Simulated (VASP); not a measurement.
The system is ScB2.

```
Sc B
1.0
     3.15000    0.00000    0.00000
    -1.57500    2.72798    0.00000
     0.00000    0.00000    3.52000
Sc B
1 2
Direct
  0.00000 0.00000 0.00000
  0.66667 0.33333 0.50000
  0.33333 0.66667 0.50000
```

* Program: VASP 6.6.1
* Task: single point
* Functional: PBE
* Potentials or basis: VASP PAW PBE potentials, release 64 (Sc_sv, B)
* Cutoff: 520 eV
* k mesh: 10 × 10 × 8
* Occupations: fermi-dirac, width 0.05 eV
* Spin: no spin polarisation

On this cell: pressure -0.4 GPa; largest force under 0.003 eV/Å; band gap on the k mesh none (metal or under the smearing width).

The same run follows on a disturbed copy (atoms moved at random, drawn with an rms of 0.05 Å):

```
Sc B
1.0
     3.15000    0.00000    0.00000
    -1.57500    2.72798    0.00000
     0.00000    0.00000    3.52000
Sc B
1 2
Direct
  0.00754 0.99281 0.99273
  0.64789 0.34442 0.50063
  0.34732 0.66109 0.48738
```

**Question.** What changes?

**Answer.** The energy (extrapolated to zero smearing) moves by +48.0 meV/atom; pressure 1.3 GPa; largest force 2.163 eV/Å; band gap on the k mesh none (metal or under the smearing width).

Forces in eV/Å, atoms in the order of the input:
```
Sc  -0.403  0.225  0.050
B    1.938 -0.897 -0.341
B   -1.536  0.672  0.291
```

Stress tensor (GPa, compression positive):
```
 1.65  0.15 -0.03
 0.15  0.59 -0.03
-0.03 -0.03  1.63
```

Of two timed runs behind this (PBE single point; inputs of 3 atoms), the shorter took 30 s of wall time and the longer 97 s, on one MPI rank of Intel Xeon Platinum 8488C (Sapphire Rapids). Launch command: `mpirun -np 1 vasp_std > vasp.out`. The hosts were shared, so the times are rough.
